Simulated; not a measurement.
Vibrational response of Cu$_{3}$Sn

The calculation used DFT PBE, scalar-relativistic, plane waves, PAW. Settings: 420 eV plane-wave cutoff, Γ-centred 14×14×14 mesh, Fermi-Dirac smearing of 0.15 eV. No spin polarisation. Phonons by linear response, acoustic sum rule imposed.

Equilibrium structure at this level:
```xyz
4
Lattice="0.0000 3.0846 3.0846 3.0846 0.0000 3.0846 3.0846 3.0846 0.0000" Properties=species:S:1:pos:R:3 pbc="T T T"
Cu    3.0846    3.0846    3.0846
Cu    4.6269    4.6269    4.6269
Cu    1.5423    1.5423    1.5423
Sn    0.0000    0.0000    0.0000
```

It was relaxed at this level from a Materials Project cell. In a metal, frequencies depend on the k mesh and the smearing, soft modes most. Spin–orbit coupling is left out, which matters for heavy elements.

**Question.** Is this structure stable against zone-centre distortions?

**Answer.** Yes, at Γ: no optical mode is imaginary. Strains and other wave vectors aren't tested by this run.

**Question.** List the optical modes at Γ (i marks imaginary ones).

**Answer.**
```json
{"frequency (cm⁻¹)": "112", "degeneracy": "3"}
{"frequency (cm⁻¹)": "120", "degeneracy": "3"}
{"frequency (cm⁻¹)": "173", "degeneracy": "3"}
```

Timing: the PBE phonon run behind this took 2.4 min on one thread of Intel Xeon 6975P-C (Granite Rapids), with a peak memory of 1.9 GiB. The command was `dft run input.yaml --threads 1 --pin off --max-ram 2560MiB --backend cpu --events-out ev --progress --plain --runs-dir out`. The host was shared, and the program was a development build.
